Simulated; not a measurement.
ZnO: frozen-core PAW against all-electron methods

```xyz
2
Lattice="0.0000 2.3145 2.3145 2.3145 0.0000 2.3145 2.3145 2.3145 0.0000" Properties=species:S:1:pos:R:3 pbc="T T T"
Zn    0.0000    0.0000    0.0000
O     3.4717    3.4717    3.4717
```

Atom numbers follow the list: Zn1, O2.

The conventional cell has a = 4.629 Å, b = 4.629 Å, c = 4.629 Å, α = 90.00°, β = 90.00°, γ = 90.00°. Zn (atom 1) has 4 O at 2.00 Å as nearest neighbours. O (atom 2) has 4 Zn at 2.00 Å as nearest neighbours.

The cell is COD entry 1537875, as deposited and not checked against the literature; nothing was relaxed. It is an old determination, and later ones may differ.

Methods: DFT, PBE, PAW with the program's default frozen-core files, scalar-relativistic; DFT, PBE, all-electron PAW with datasets made for the crystal, scalar-relativistic; DFT, PBE, all-electron LAPW, scalar-relativistic.

For PAW: a Γ-centred 10×10×10 k mesh, Fermi–Dirac smearing of 0.02 eV, cutoff 420 eV, no spin polarisation. The crystal-made all-electron datasets (AE datasets) take a cutoff of 440 eV at this cell. LAPW targets a basis error of 0.5 meV/atom. The runs share mesh, smearing and spin set-up. Plane-wave (PAW) pressures include the program's estimate of the Pulay term.

Stress and pressure are positive in compression.

Levels count from the top of the valence band.

```csv
quantity,PAW,AE datasets,LAPW
pressure (GPa),?,-0.98,-0.98
band gap (eV),?,0.644,0.644
highest filled level at U (eV),-1.614,-1.611,-1.611
lowest empty level at U (eV),6.649,6.654,6.654
highest filled level at K (eV),-1.614,-1.611,-1.611
lowest empty level at K (eV),6.649,6.654,6.654
highest filled level at X (eV),-2.096,-2.091,-2.091
lowest empty level at X (eV),5.267,5.271,5.271
```

**Question.** Give the missing entry: row "pressure (GPa)", column "PAW".

**Answer.** -0.89.

**Question.** Fill in "PAW" for the row "band gap (eV)".

**Answer.** 0.631.

Time and hardware: 3 timed runs behind this (inputs of 2 atoms) needed 5.6 to 10 s of wall time each, on one thread (processor not recorded). The program was a development build.
